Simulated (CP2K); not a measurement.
ZrO2:

```xyz
6
Lattice="4.8677 0.0000 0.0000 0.0000 4.8677 0.0000 0.0000 0.0000 3.2588" Properties=species:S:1:pos:R:3 pbc="T T T"
Zr    2.4339    2.4339    1.6294
Zr    0.0000    0.0000    0.0000
O     1.4876    3.3801    0.0000
O     3.9214    3.9214    1.6294
O     0.9463    0.9463    1.6294
O     3.3801    1.4876    0.0000
```

Measurements of this composition are mostly on another form, of space group No. 14.

Base run:

* Program: CP2K 2026.2
* Functional: OLYP
* Potentials or basis: POTENTIAL_UZH Zr GTH-PBE-q12, O GTH-PBE-q6; DZVP-MOLOPT-PBE-GTH basis
* Density cutoff: 11565 eV
* k mesh: 6 × 6 × 8
* Occupations: fermi-dirac, width 0.05 eV
* Spin: no spin polarisation

Its results: band gap on the k mesh 3.69 eV, indirect (least direct gap 3.71 eV); pressure 4.6 GPa; largest force 0.123 eV/Å.

The run is repeated on the same cell with these changes: functional from OLYP to HLE16. What comes out?

Band gap on the k mesh 3.75 eV, indirect (least direct gap 3.79 eV); pressure -25.9 GPa; largest force 0.676 eV/Å.

Caveats: the potentials were made for another functional, which shifts forces and pressure; the basis of atomic orbitals isn't converged, which shifts pressures, moduli and gaps; the potentials were made for a functional far from this one (some runs).

A k mesh can miss the band edges.

Wall-clock times with 6 atoms in the input: OLYP single point, 74 s; HLE16 single point, 97 s. They ran on one thread of Arm Neoverse V1. Launch command: `OMP_NUM_THREADS=1 cp2k.psmp -i zro2_scf.inp -o zro2_scf.out`. The times give a sense of scale, and aren't a controlled comparison. The hosts were shared with other jobs, which can slow a run.
